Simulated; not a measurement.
RbCl under changes of volume

One of the cells (30.488 Å³/atom); the others are scaled copies at fixed shape and fractional positions:

```xyz
2
Lattice="3.9360 0.0000 0.0000 0.0000 3.9360 0.0000 0.0000 0.0000 3.9360" Properties=species:S:1:pos:R:3 pbc="T T T"
Rb    0.0000    0.0000    0.0000
Cl    1.9680    1.9680    1.9680
```

Measurements of this composition are mostly on another form, of space group No. 225.

```yaml
Program: an electronic-structure code
Functional: PBE
Potentials_or_basis: all-electron LAPW, scalar-relativistic
Cutoff: 131 eV (chosen from the basis error)
Basis_error_allowed: 0.0005 eV/atom
k_mesh: 7 × 7 × 7
Occupations: fermi-dirac, width 0.05 eV
Spin: no spin polarisation
```

```tsv
volume (Å³/atom)	energy over the lowest point (meV/atom)	pressure (GPa)	gap on the mesh (eV)
28.658	22.84	2.4	5.29
29.268	14.68	1.9	5.18
29.878	8.53	1.4	5.08
30.488	?	?	?
31.098	1.41	0.5	4.90
31.707	0.07	0.2	4.82
32.317	0.00	-0.1	4.74
```

Task: What does the run at 30.488 Å³/atom give?

Result: Energy over the lowest point 4.17 meV/atom; pressure 0.9 GPa; gap on the mesh 4.99 eV.

Worked out: A Birch-Murnaghan fit of order 3 (a polynomial in V^(-2/3)) to the other rows has its minimum at 32.05 Å³/atom with B0 = V·E''(V) = 16.4 GPa and B' = 5.0. It gives 4.17 meV/atom at 30.488 Å³/atom, against the run's 4.17, and -dE/dV = 0.9 GPa, against 0.9. A straight line through the other rows of the gap, of slope -4.55 eV per unit of ln V, gives 5.00 eV, against the run's 4.99.

Energies are extrapolated to zero smearing.

Caveats: an odd mesh through Γ misses points on the zone boundary, where band edges often lie. Spin-orbit coupling on Rb is left out.

Time and hardware: 7 timed runs behind this (PBE single point; inputs of 2 atoms) took 4.5 to 4.6 s of wall time each (median 4.5 s), on one thread of Arm Neoverse V1. Launch command: `dft run input.yaml --threads 1 --pin off --max-ram 2560MiB --backend cpu --events-out ev --progress --plain --runs-dir out`. The hosts were shared with other jobs. The program was a development build.
